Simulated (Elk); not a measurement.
# PdRh: levels along high-symmetry lines

```
Pd Rh
1.0
     1.37921    0.79629    4.49525
    -1.37921    0.79629    4.49525
     0.00000   -1.59258    4.49525
Pd Rh
1 1
Direct
  0.00000 0.00000 0.00000
  0.50000 0.50000 0.50000
```

Atoms are numbered in the order listed.

The cell is the one relaxed in the Materials Project (mp-1219925), not relaxed further here; entries there can be hypothetical.

Spin polarisation is left out, and whether a magnetic state lies lower isn't shown here.

Method: DFT, PBE, all-electron APW+lo, Dirac cores, scalar-relativistic bands with second-variational spin-orbit coupling (Elk 11.2.3 with local patches).

Sampling and basis: a Γ-centred 14×14×14 k mesh, Fermi–Dirac smearing of 0.0544 eV, R·Kmax = 8 on the mean sphere radius, lmax = 10, no spin polarisation; no run of a second program bears this one out, and levels, gaps and moments can depend on Elk's basis and start; second-variational spin–orbit splittings of p shells run somewhat low.

Points in fractions of the reciprocal vectors of this cell: Γ (0, 0, 0), T (0.5, 0.5, 0.5), H2 (0.812, 0.188, 0.5), H0 (0.5, -0.188, 0.188), L (0.5, 0, 0), S0 (0.344, -0.344, 0), S2 (0.656, 0, 0.344), F (0.5, 0, 0.5). The path joins them by straight lines in the order Γ–T–H2–H0–L–Γ–S0–S2–F; legs that retrace an earlier one aren't tabulated. Energies are in eV from the Fermi level.

(1) List the levels at T between -14 and 8 eV.

(2) List the levels at F between -14 and 8 eV.

(3) List the levels at H2 between -14 and 8 eV.

(4) What is the band gap?

Results:

(1) -5.69 (×2), -5.61 (×2), -3.19 (×2), -3.01 (×2), -2.73 (×2), -2.61 (×2), -2.46 (×2), -2.13 (×2), -1.51 (×2), -1.31 (×2), -0.61 (×2), -0.43 (×2).

(2) -5.61 (×2), -5.49 (×2), -5.29 (×2), -3.11 (×2), -2.79 (×2), -0.26 (×2), 0.06 (×2), 0.27 (×2), 0.62 (×2), 0.82 (×2), 0.84 (×2), 3.18 (×2), 7.52 (×2).

(3) -4.60 (×2), -4.51 (×2), -3.91 (×2), -3.86 (×2), -2.87 (×2), -2.44 (×2), -1.46 (×2), -1.31 (×2), -0.20 (×2), 0.19 (×2), 6.22 (×2), 6.46 (×2), 7.61 (×2), 7.73 (×2).

(4) none: bands cross the Fermi level, a metal.

Timing: the Elk run behind this (2 atoms in its input) took 22 min of wall time on one thread (processor not recorded).
